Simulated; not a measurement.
Crystal: CaIn.

```
In Ca
1.0
     3.84337    0.00000    0.00000
     0.00000    3.84337    0.00000
     0.00000    0.00000    3.84337
In Ca
1 1
Direct
  0.50000 0.50000 0.50000
  0.00000 0.00000 0.00000
```

The cell comes from a database or a generator and needn't be the stable form of this composition.

Base run:

```yaml
Program: an electronic-structure code
Functional: PBEsol
Potentials_or_basis: all-electron LAPW, scalar-relativistic
Cutoff: 146 eV (chosen from the basis error)
Basis_error_allowed: 0.001 eV/atom
k_mesh: 7 × 7 × 7
Occupations: fermi-dirac, width 0.05 eV
Spin: no spin polarisation
```

Its results: pressure -1.4 GPa.

Problem. The run is repeated on the same cell with these changes: functional from PBEsol to LDA. What comes out?

Solution. Pressure -3.3 GPa.

LDA binds more tightly than PBEsol, so the same cell stands under less pressure.

Wall times with 2 atoms in the input: LDA band structure, 7.4 s; PBEsol band structure, 8.1 s. They ran on one thread of Arm Neoverse V1. This isn't a like-for-like benchmark. The hosts were shared with other jobs. The program was a development build.
